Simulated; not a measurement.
**ScAs: one input, then a changed one**

The cell is COD entry 9008711, as deposited and not checked against the literature; nothing was relaxed. It differs from other determinations. The listed cell was then made from it by scaling, straining or moving an atom.

First run: DFT, PBE, all-electron PAW with datasets made for the crystal, scalar-relativistic.

Command: `dft run input.yaml --threads 1 --pin off --max-ram 2048MiB --backend cpu --events-out ev --progress --plain --runs-dir out` The run took 15 s on 1 thread of Intel(R) Xeon(R) 6975P-C (Granite Rapids) (shared host), peak memory 0.87 GiB.

```yaml
crystal:
  lattice:
    - [0.0, 2.7435, 2.7435]
    - [2.7435, 0.0, 2.7435]
    - [2.7435, 2.7435, 0.0]
  atoms:
    - { symbol: Sc, position: [0.0, 0.0, 0.0] }
    - { symbol: As, position: [0.4635502096, 0.5364497904, 0.5364497904] }
kpoints:
  mp_grid: { grid: [10, 10, 10] }
scf:
  occupations: { method: fermi_dirac, width: 0.03 }
hamiltonian:
  xc: pbe
  pseudopotentials: { kind: all_electron, datasets: crystal }
output:
  forces: true
  stress: true
  eigenvalues: true
  efg: { contact_densities: true }
```

Result: converged; pressure 1.39 GPa; largest force 1.193 eV/Å; no gap on the k mesh; 9 SCF iterations.

A second run of a changed input logged this at its end:

```
Error: YAML parse error: `scf.occupations.method` is required: fixed only where the cell keeps a band gap throughout the run, explicit beside scf.occupations.values (under evaluate: without them), else a smearing such as fermi_dirac (scf.occupations.width is optional; its entry in the input reference gives the default)
```

What was wrong with the input?

No occupation method, by this change (others could give a like log):
```diff
@@ -10,5 +10,5 @@
   mp_grid: { grid: [10, 10, 10] }
 scf:
-  occupations: { method: fermi_dirac, width: 0.03 }
+  max_iter: 75
 hamiltonian:
   xc: pbe
```
